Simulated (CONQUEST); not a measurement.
Crystal: GaSb.

```
CELL_PARAMETERS angstrom
4.32608 0.00000 0.00000
0.00000 4.32608 0.00000
0.00000 0.00000 6.11800
ATOMIC_POSITIONS crystal
Sb 0.49801 0.00391 0.74559
Sb 0.99801 0.50391 0.24559
Ga 0.00478 0.99357 0.00356
Ga 0.50478 0.49357 0.50356
```

The cell isn't the ideal one: atoms moved at random, drawn with an rms of 0.05 Å.

Base run:

| Property | Result |
| --- | --- |
| Program | CONQUEST 1.3 |
| Functional | PBE |
| Potentials or basis | PseudoDojo NC PBE, DZP, multi-site functions of range 6.5 bohr, grid cutoff 120 Ha |
| k mesh | 6 × 6 × 5 |
| Occupations | fermi-dirac, width 0.05 eV |
| Spin | no spin polarisation |

Its results: band gap on the k mesh 0.29 eV; pressure 3.1 GPa; largest force 0.629 eV/Å.

After a change of settings the same cell gave: band gap on the k mesh 0.14 eV; pressure 6.3 GPa; largest force 0.896 eV/Å. Which change was it?
A. potentials or basis from PseudoDojo NC PBE, DZP, multi-site functions of range 6.5 bohr, grid cutoff 120 Ha to PseudoDojo NC PBE, DZP, multi-site functions of range 8 bohr, grid cutoff 120 Ha
B. potentials or basis from PseudoDojo NC PBE, DZP, multi-site functions of range 6.5 bohr, grid cutoff 120 Ha to PseudoDojo NC PBE, DZP, multi-site functions of range 3 bohr, grid cutoff 120 Ha
C. potentials or basis from PseudoDojo NC PBE, DZP, multi-site functions of range 6.5 bohr, grid cutoff 120 Ha to PseudoDojo NC PBE, DZP, multi-site functions of range 5 bohr, grid cutoff 120 Ha
D. potentials or basis from PseudoDojo NC PBE, DZP, multi-site functions of range 6.5 bohr, grid cutoff 120 Ha to PseudoDojo NC PBE, DZP, multi-site functions of range 10 bohr, grid cutoff 120 Ha

B.

Caveats: multi-site functions contract the basis, which raises the energy a little and makes forces and stress less exact; spin-orbit coupling is left out, which moves the levels of the heavy elements; an odd mesh through Γ misses points on the zone boundary, where band edges often lie; the basis of atomic orbitals isn't converged, which shifts pressures, moduli and gaps; the box holds several primitive cells, so bands are folded and the points are those of the box's own zone (some runs).

Time and hardware: 6 timed runs behind this (PBE single point) took 43 to 92 s of wall time each (median 57 s), on one thread of AMD EPYC 9R45 (Zen 5). Launch command: `Conquest`. The hosts were shared with other jobs.
